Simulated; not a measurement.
All cells below were computed with PBE (plane-wave PAW, no spin polarisation, atoms fixed as given).

Task: Rank them by pressure, from most stretched to most compressed.
A.
SrYAu (420 eV, 8×8×5 mesh on the cell that ran, as a rule the primitive one, fermi-dirac 0.0316 eV)
```cif
data_structure
_symmetry_space_group_name_H-M 'P6_3mc'
_symmetry_Int_Tables_number 186
_cell_length_a 4.8401
_cell_length_b 4.8401
_cell_length_c 7.6980
_cell_angle_alpha 90.000
_cell_angle_beta 90.000
_cell_angle_gamma 120.000
_cell_volume 156.18
loop_
_atom_site_label
_atom_site_type_symbol
_atom_site_symmetry_multiplicity
_atom_site_Wyckoff_symbol
_atom_site_fract_x
_atom_site_fract_y
_atom_site_fract_z
_atom_site_occupancy
Sr1 Sr 2 b 0.66667 0.33333 0.97249 1
Y1 Y 2 a 0.00000 0.00000 0.74980 1
Au1 Au 2 b 0.66667 0.33333 0.57000 1
```
B.
Mo3Os (420 eV, 7×7×7 mesh on the cell that ran, as a rule the primitive one, fermi-dirac 0.1 eV)
Space group Pm-3n (No. 223). a = 4.924 Å, b = 4.924 Å, c = 4.924 Å, α = 90.00°, β = 90.00°, γ = 90.00°
| atom | site | symmetry | x | y | z |
| --- | --- | --- | --- | --- | --- |
| Os | 2a | m-3. | 0.0000 | 0.0000 | 0.0000 |
| Mo | 6c | -4m.2 | 0.2500 | 0.0000 | 0.5000 |
C.
PbS (420 eV, 7×7×7 mesh on the cell that ran, as a rule the primitive one, fermi-dirac 0.1 eV)
```cif
data_structure
_symmetry_space_group_name_H-M 'Fm-3m'
_symmetry_Int_Tables_number 225
_cell_length_a 5.9759
_cell_length_b 5.9759
_cell_length_c 5.9759
_cell_angle_alpha 90.000
_cell_angle_beta 90.000
_cell_angle_gamma 90.000
_cell_volume 213.40
loop_
_atom_site_label
_atom_site_type_symbol
_atom_site_symmetry_multiplicity
_atom_site_Wyckoff_symbol
_atom_site_fract_x
_atom_site_fract_y
_atom_site_fract_z
_atom_site_occupancy
Pb1 Pb 4 a 0.00000 0.00000 0.00000 1
S1 S 4 b 0.50000 0.00000 0.00000 1
```

Result: C (0.9 GPa), A (8.8 GPa), B (12.6 GPa).

Origins: Mo3Os, a database entry at a rescaled volume; PbS, a known structure type with other elements, at an estimated volume; SrYAu, a known structure type with other elements, at an estimated volume. Caveats for one or more cells: atoms or cell far from equilibrium.

Run times: 3 timed runs behind this (inputs of 2 to 8 atoms) took 9 to 87 s of wall time each, on one thread (processor not recorded). The program was a development build.
